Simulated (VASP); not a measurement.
KNbO3: equation of state with PBE

The system is KNbO3.

```
CELL_PARAMETERS angstrom
3.99600 0.00000 0.00000
0.00000 3.99600 0.00000
0.00000 0.00000 4.06300
ATOMIC_POSITIONS crystal
Nb 0.50000 0.50000 0.50000
K 0.00000 0.00000 0.01800
O 0.00000 0.50000 0.54000
O 0.50000 0.00000 0.54000
O 0.50000 0.50000 0.04400
```

Measurements of this composition are mostly on another form, of space group No. 38.

| Quantity | Value |
| --- | --- |
| Program | VASP 6.6.1 |
| Task | equation of state |
| Functional | PBE |
| Potentials or basis | VASP PAW PBE potentials, release 64 (Nb_sv, K_sv, O) |
| Cutoff | 520 eV |
| k mesh | 7 × 7 × 7 |
| Occupations | fermi-dirac, width 0.05 eV |
| Spin | no spin polarisation |
| Further INCAR settings | ALGO = Normal; EDIFF = 1e-07; NBANDS = 28 |

- Equilibrium volume: 13.23 Å³/atom
- Bulk modulus at fixed shape and positions: 170 GPa
- Pressure derivative of the bulk modulus: 4.5

Energy against volume, from the lowest point:
```tsv
volume (Å³/atom)	energy (meV/atom)
12.197	49.45
12.457	26.64
12.716	11.30
12.976	2.64
13.235	0.00
13.495	2.75
13.754	10.35
```

All runs of the series together: 4.1 min on 1 thread of Intel(R) Xeon(R) 6975P-C (Granite Rapids), with other jobs on the host.

Caveat: the cell was scaled at fixed shape and fractional positions, which overstates the stiffness of a crystal with free parameters, most of all of layers and chains.
